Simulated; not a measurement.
NbRh:

```
Rh Nb
1.0
     2.84200    0.00000    0.00000
     0.00000    2.84200    0.00000
     0.00000    0.00000    3.80900
Rh Nb
1 1
Direct
  0.50000 0.50000 0.50000
  0.00000 0.00000 0.00000
```

Base run:

```yaml
Program: an electronic-structure code
Functional: BLYP
Potentials_or_basis: built-in PAW
Cutoff: 420 eV
Density_cutoff: 1680 eV
k_mesh: 9 × 9 × 7
Occupations: fermi-dirac, width 0.05 eV
Spin: no spin polarisation
```

Its results: band gap on the k mesh none (metal or under the smearing width); pressure 17.2 GPa.

**Question.** After a change of settings the same cell gave: band gap on the k mesh none (metal or under the smearing width); pressure 3.6 GPa. Which change was it?
A. functional from BLYP to LDA
B. functional from BLYP to PBEsol
C. functional from BLYP to r2SCAN; cutoff from 420 eV to 500 eV; density cutoff from 1680 eV to 2000 eV
D. functional from BLYP to PBEsol; spin from no spin polarisation to spin-orbit coupling, no magnetisation; potential files from those of the base run to others of the same set

**Answer.** C.

Caveats: the PAW data sets come from PBE, with cores solved anew for the run's functional, which leaves a small shift of forces and pressure; the potentials were made for another functional, which shifts forces and pressure (some runs); so large a pressure means that the cell lies far from this level's equilibrium, or that cutoff or potentials fall short (some runs).

Not every run made on this cell is shown here.

Run times: 10 timed runs behind this (inputs of 2 atoms) took 1.6 to 62 s of wall time each (median 11 s), on 2 threads of various AMD EPYC, Arm Neoverse and Intel Xeon processors, plus one NVIDIA H100 GPU for 2 of the runs. Of these: PBEsol single point, 1.6 s on 2 threads; PBEsol band structure with spin-orbit coupling, 17 s on 2 threads. The times give a sense of scale, and aren't a controlled comparison. The hosts were shared with other jobs. The program was a development build.
